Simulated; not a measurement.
Density of states of In2Au (Fm-3m, a = 6.570 Å, b = 6.570 Å, c = 6.570 Å, α = 90.00°, β = 90.00°, γ = 90.00°), in states per eV and primitive cell, averaged over bins of 0.3 eV. The calculation used an electronic-structure code, DFT r2SCAN, scalar-relativistic, plane waves, PAW.

Settings: cutoff 500 eV, Γ-centred mesh 12×12×12 on the computed 3-atom cell, Gaussian smearing of 0.10 eV; no spin polarisation.

The cell is relaxed at this level. The states (both spins) are summed by tetrahedra on a 18×18×18 mesh at the self-consistent density. Energies are bin centres; the table starts no lower than −8 eV and ends at 6 eV, or lower where the solved bands end.

It is a metal at this level.

```tsv
E − E_F (eV)	total	In 5p	Au 5d	In 5s	Au 6s
-7.90	0.86	0.28	0.11	0.32	0.14
-7.60	0.77	0.23	0.12	0.29	0.11
-7.30	0.68	0.18	0.14	0.26	0.08
-7.00	0.61	0.13	0.19	0.23	0.05
-6.70	4.49	0.64	2.13	1.63	0.02
-6.40	1.99	0.27	1.32	0.39	0.00
-6.10	0.79	0.15	0.53	0.07	0.03
-5.80	4.51	0.63	3.70	0.08	0.06
-5.50	7.52	0.77	6.61	0.03	0.04
-5.20	11.64	0.36	11.00	0.06	0.12
-4.90	3.03	0.27	2.44	0.06	0.22
-4.60	1.36	0.31	0.73	0.18	0.12
-4.30	1.28	0.37	0.54	0.23	0.12
-4.00	0.78	0.27	0.24	0.15	0.10
-3.70	0.84	0.32	0.23	0.18	0.09
-3.40	0.97	0.39	0.24	0.22	0.09
-3.10	0.94	0.39	0.21	0.23	0.08
-2.80	0.89	0.39	0.18	0.22	0.07
-2.50	0.85	0.39	0.15	0.22	0.06
-2.20	0.89	0.45	0.14	0.21	0.06
-1.90	1.26	0.81	0.15	0.20	0.05
-1.60	1.23	0.81	0.14	0.19	0.05
-1.30	1.17	0.77	0.12	0.19	0.04
-1.00	1.10	0.73	0.10	0.18	0.04
-0.70	1.03	0.68	0.08	0.17	0.04
-0.40	0.97	0.63	0.07	0.17	0.03
-0.10	0.98	0.59	0.08	0.23	0.03
0.20	0.98	0.58	0.07	0.24	0.03
0.50	0.94	0.58	0.06	0.20	0.03
0.80	0.90	0.53	0.06	0.22	0.02
1.10	0.85	0.46	0.06	0.25	0.02
1.40	0.87	0.45	0.07	0.27	0.03
1.70	0.98	0.50	0.07	0.31	0.04
2.00	1.23	0.61	0.07	0.40	0.06
2.30	1.50	0.76	0.07	0.48	0.08
2.60	1.18	0.61	0.06	0.34	0.08
2.90	0.99	0.49	0.04	0.24	0.13
3.20	1.09	0.53	0.04	0.25	0.17
3.50	1.43	0.76	0.06	0.25	0.21
3.80	1.63	0.95	0.06	0.20	0.23
4.10	1.79	1.11	0.06	0.17	0.24
4.40	1.57	0.99	0.05	0.14	0.20
4.70	1.60	1.01	0.04	0.11	0.20
5.00	1.86	1.16	0.04	0.12	0.25
5.30	1.77	1.09	0.03	0.10	0.24
```

The columns after the total are the main Löwdin projections on the occupied valence shells of the potentials; 2 others are left out. The rest of the total lies in those, in shells that are empty in the free atom, which aren't projected, and between the atoms.

Spin-orbit coupling is left out, which matters for the bands of heavy elements.

Cost: 3 timed runs behind this took 8 to 78 s of wall time each, on one thread of Arm Neoverse V1 (where recorded). Among them: r2SCAN single point, 78 s. Launch command of the longest: `dft run input.yaml --threads 1 --pin off --max-ram 2560MiB --backend cpu --events-out ev --progress --plain --runs-dir out`. Some hosts were shared, and the program was a development build.
